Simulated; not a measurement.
**BaTe: stiffness from a series of strains**

```
CELL_PARAMETERS angstrom
0.00000 3.41000 3.41000
3.41000 0.00000 3.41000
3.41000 3.41000 0.00000
ATOMIC_POSITIONS crystal
Ba 0.00000 0.00000 0.00000
Te 0.50000 0.50000 0.50000
```

Atoms are numbered in the order listed.

The cell is COD entry 1010423, as deposited and not checked against the literature; nothing was relaxed. It is an old determination, and later ones may differ.

No spin–orbit coupling, which matters for the heavy atoms here.

Computed with an electronic-structure code, DFT, PBEsol, all-electron LAPW, scalar-relativistic.

Sampling and basis: a Γ-centred 10×10×10 k mesh, Fermi–Dirac smearing of 0.05 eV, basis error target 0.25 meV/atom, no spin polarisation.

The strain is applied along the Cartesian axes of the cell as listed (γ is the engineering shear, twice εxy = εyz = εzx). Fractional coordinates are held (clamped ions).

σ is the change of stress from the unstrained cell, whose pressure is 1.91 GPa (positive in compression); in σ tension is positive, so slopes are stress–strain coefficients at that pressure.

Only quantities that a quadratic follows smoothly over the whole series are listed; rougher ones are left out.

```
      γ  σxy (GPa)
-0.0200      -0.19
 0.0000       0.00
 0.0100       0.10
 0.0200       0.22
```

**Question.** Fit the series and read off the stiffness at zero strain.

**Answer.** Least-squares fits y = p0 + p1 x + p2 x² to the rows give σxy (GPa): p1 = 10.2, p2 = 43. So C44 (clamped ions) = 10 GPa.

**Question.** One run, at γ = -0.0100, is withheld. Predict its row.

**Answer.** The fits give -0.10; the run gave -0.10.

Time and hardware: 5 timed runs behind this (inputs of 2 atoms) took 18 to 36 s of wall time each (median 27 s), on one thread of Intel Xeon Platinum 8488C (Sapphire Rapids). Launch command: `dft run input.yaml --threads 1 --pin off --max-ram 3072MiB --backend cpu --events-out ev --progress --plain --runs-dir out`. The hosts were shared, and the program was a development build.
